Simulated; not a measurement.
## GaP: elastic constants from stress and strain

```yaml
crystal:
  lattice:
    - [0.00000, 2.72525, 2.72525]
    - [2.72525, 0.00000, 2.72525]
    - [2.72525, 2.72525, 0.00000]
  atoms:
    - { symbol: Ga, position: [0.00000, 0.00000, 0.00000] }
    - { symbol: P, position: [0.75000, 0.75000, 0.75000] }
```

Atom numbers follow the list: Ga1, P2.

The cell is COD entry 9008846, as deposited and not checked against the literature; nothing was relaxed.

The calculation used DFT, PBEsol, all-electron LAPW, scalar-relativistic.

The runs use a Γ-centred 12×12×12 k mesh, Fermi–Dirac smearing of 0.08 eV, basis error target 0.5 meV/atom, no spin polarisation.

The unstrained cell is at -0.57 GPa. Large strains and very small stresses are left out. Each strain is applied once, with fractional coordinates held (clamped ions), and σ below is the change of stress, positive in tension. One finite strain gives stress–strain coefficients at this pressure with an error of the order of the strain times third-order constants, a few per cent for each per cent of strain.

**Question.** With equal xy, yz and zx engineering shear strains of -1 %, the run gives σxy = -0.91 GPa and γxy = 2εxy = -0.0100. Which stiffness follows?

**Answer.** C44 (clamped ions) = σxy/γxy = 91 GPa.

**Question.** With equal xy, yz and zx engineering shear strains of +1 %, the run gives σxy = 0.87 GPa and γxy = 2εxy = 0.0100. Which stiffness follows?

**Answer.** C44 (clamped ions) = σxy/γxy = 87 GPa.

**Question.** The two estimates of C44 (clamped ions) differ. Why, and which value is best?

**Answer.** Finite strains add third-order terms, which change sign with the strain; interpolating the two linearly to zero strain gives 89 GPa, the better value.

Run times: 3 timed runs behind this (inputs of 2 atoms) needed 40 to 75 s of wall time each, on one thread of Arm Neoverse V1 or Arm Neoverse V2. Launch command: `dft run input.yaml --threads 1 --pin off --max-ram 3072MiB --backend cpu --events-out ev --progress --plain --runs-dir out`. The hosts were shared, so the times are rough. The program was a development build.
